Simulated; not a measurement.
# Pressure against volume: NaScSe$_{2}$

```
CELL_PARAMETERS angstrom
1.95955 1.13135 6.90267
-1.95955 1.13135 6.90267
0.00000 -2.26269 6.90267
ATOMIC_POSITIONS crystal
Na 0.00000 0.00000 0.00000
Sc 0.50000 0.50000 0.50000
Se 0.23958 0.23958 0.23958
Se 0.76042 0.76042 0.76042
```

The cell is COD entry 7062019, as deposited and not checked against the literature; nothing was relaxed.

All numbers are computed: DFT, PBEsol, all-electron LAPW, scalar-relativistic; DFT, PBEsol, PAW with the program's default frozen-core files, scalar-relativistic.

For LAPW: a Γ-centred 7×7×7 k mesh, Fermi–Dirac smearing of 0.02 eV, basis error target 1 meV/atom, no spin polarisation. PAW takes a cutoff of 420 eV at this cell (files made with PBE, cores remade for this functional). The runs share mesh, smearing and spin set-up. Plane-wave (PAW) pressures include the program's estimate of the Pulay term.

The cell above is scaled evenly, with fractional coordinates and shape held.

```
V/V(cell)  V (Å³/atom)  P, LAPW (GPa)  P, PAW (GPa)  gap on the k mesh, LAPW (eV)  free energy over the lowest listed, PAW (meV/atom)
   0.9400       21.577           2.53          2.53                          1.14                                                 6.5
   0.9600       22.036           1.12          1.11                          1.18                                                 1.3
   0.9800       22.495          -0.16         -0.16                          1.21                                                 0.0
   0.9900       22.725          -0.75         -0.75                          1.22                                                 0.7
   1.0000       22.954          -1.30         -1.31                          1.23                                                 2.1
   1.0100       23.184          -1.83         -1.84                          1.25                                                 4.4
   1.0200       23.413          -2.34         -2.34                          1.26                                                 7.4
   1.0400       23.872          -3.27         -3.27                          1.28                                                15.5
   1.0600       24.331              ?             ?                             ?                                                   ?
```

(1) Fill in the row V/V(cell) = 1.0600.

(2) What do Birch–Murnaghan fits to the pressures give?

Results:

(1) P, LAPW (GPa) = -4.10, P, PAW (GPa) = -4.11, gap on the k mesh, LAPW (eV) = 1.30, free energy over the lowest listed, PAW (meV/atom) = 26.1.

(2) LAPW: V0 = 22.44 Å³/atom, B0 = 60 GPa, B0′ = 4.1; PAW: V0 = 22.43 Å³/atom, B0 = 60 GPa, B0′ = 4.1.

Time and hardware: 18 timed runs behind this (inputs of 4 atoms) took 4.3 to 32 s of wall time each (median 23 s), on one thread of Intel Xeon 6975P-C (Granite Rapids) or Intel Xeon Platinum 8488C (Sapphire Rapids). Launch command: `dft run input.yaml --threads 1 --pin off --max-ram 4096MiB --backend cpu --events-out ev --progress --plain --runs-dir out`. The hosts were shared with other jobs. The program was a development build.
